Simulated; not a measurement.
VAu₄

The computed numbers are results of PBE, scalar-relativistic (collinear spin) in a plane-wave PAW code at 420 eV, 8×8×4 k-mesh, Gaussian smearing of 0.05 eV. The datasets are the program's generated set soft_2.

```yaml
crystal:
  lattice:
    - [0.00000, 6.52653, 0.00000]
    - [6.52653, 0.00000, 0.00000]
    - [6.52653, 6.52653, -4.05043]
  atoms:
    - { symbol: Au, position: [0.39545, 0.20480, 0.00000] }
    - { symbol: Au, position: [0.60455, 0.79520, 0.50000] }
    - { symbol: Au, position: [0.79520, 0.39545, 0.50000] }
    - { symbol: Au, position: [0.20480, 0.60455, 0.00000] }
    - { symbol: V, position: [0.00000, 0.00000, 0.00000] }
    - { symbol: Au, position: [0.39545, 0.20480, 0.50000] }
    - { symbol: Au, position: [0.60455, 0.79520, 0.00000] }
    - { symbol: Au, position: [0.79520, 0.39545, 0.00000] }
    - { symbol: Au, position: [0.20480, 0.60455, 0.50000] }
    - { symbol: V, position: [0.00000, 0.00000, 0.50000] }
```

The chain of runs began from a structure of the Materials Project database, expanded in volume; all values here are this work's own. Such entries can be computed or ordered models and not known phases.

Magnetic state: antiferromagnetic, site spin moments V 2.21, -2.21 μB.

The cell above was scaled in volume, and shape and atoms were relaxed at each volume within its symmetry. Energies are counted from the cell above.

The cell is relaxed to zero pressure at this level.

```csv
V (Å³/atom),ΔE (meV/atom),P (GPa),largest moment (μB)
16.30,26.1,9.3,2.08
16.56,13.4,6.4,2.12
16.91,3.3,3.0,2.16
17.25,0.0,0.0,2.21
17.60,2.8,-2.6,2.25
17.94,10.8,-4.9,2.29
18.46,31.3,-7.7,2.35
18.98,60.1,-10.0,2.40
```

Question: What do the points give for the equilibrium volume, the bulk modulus and its pressure derivative (third-order Birch–Murnaghan)?

Answer: V0 = 17.26 Å³/atom, B0 = 139 GPa, B0′ = 5.8.

B0·V0 = 139.3 GPa × 17.26 Å³ = 15.01 eV/atom sets the scale: near the minimum ΔE ≈ ½ B0 V0 x², with x = V/V0 − 1, and a pressure of 1.4 GPa squeezes the volume by about 1 %. At the ends of the curve: x = −5.5 % predicts 23.0 meV/atom and the run gives 26.1; x = +10.0 % predicts 74.5 meV/atom and the run gives 60.1. Compression costs more and expansion less than the parabola says, since the crystal stiffens as it shrinks; B0′ measures that.

The site moments grow with the volume, as the open shell mixes less with its neighbours.

The moments change along the equation of state, so B0 holds a magnetic softening and is less sure. Spin–orbit coupling, which matters for such heavy elements, is left out. The run wasn't fully tested for a lower electronic state. Site moments are of spin, integrated over atomic spheres. The run is a metal.

Timing: 8 of the runs behind this (inputs of 10 atoms) needed 2 to 3 min of wall time each (median 2.5 min), on 4 threads of Arm Neoverse V2. Launch command: `dft run input.yaml --threads 4 --pin off --max-ram 7168MiB --backend cpu --events-out ev --progress --plain --runs-dir out`. The hosts were shared, so the times are rough. The program was a development build.
